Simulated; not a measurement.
Take a crystal in which Pd has been replaced by Pt on all its sites, with the cell rescaled by a rough guess (in some cases also distorted within its space group) and nothing relaxed:

```xyz
4
Lattice="3.8786 0.0000 0.0000 0.0000 3.8786 0.0000 0.0000 0.0000 3.8786" Properties=species:S:1:pos:R:3 pbc="T T T"
Ti    0.0000    0.0000    0.0000
Pt    0.0000    1.9393    1.9393
Pt    1.9393    0.0000    1.9393
Pt    1.9393    1.9393    0.0000
```

These are results of DFT PBE, scalar-relativistic, plane waves, PAW, not measurements.

Settings: cutoff 420 eV, Γ-centred mesh 12×12×12 on the computed 4-atom cell, Gaussian smearing of 0.10 eV; no spin polarisation.

Q: What pressure does the cell carry?

A: The pressure is 14.3 GPa (positive in compression), so the cell would expand.

Q: Is it a metal on this mesh?

A: Yes, a band crosses the Fermi level.

Q: What is its energy against the elements in their standard states?

A: -0.821 eV/atom at this unrelaxed geometry, with the elements in the same functional.

Spin-orbit coupling is left out, which matters for the bands of heavy elements.

Run times: 3 timed runs behind this needed 4.1 to 5.6 s of wall time each, on 1 to 4 threads (processor not recorded). Of these: PBE single point, 4.1 s on one thread. The program was a development build.
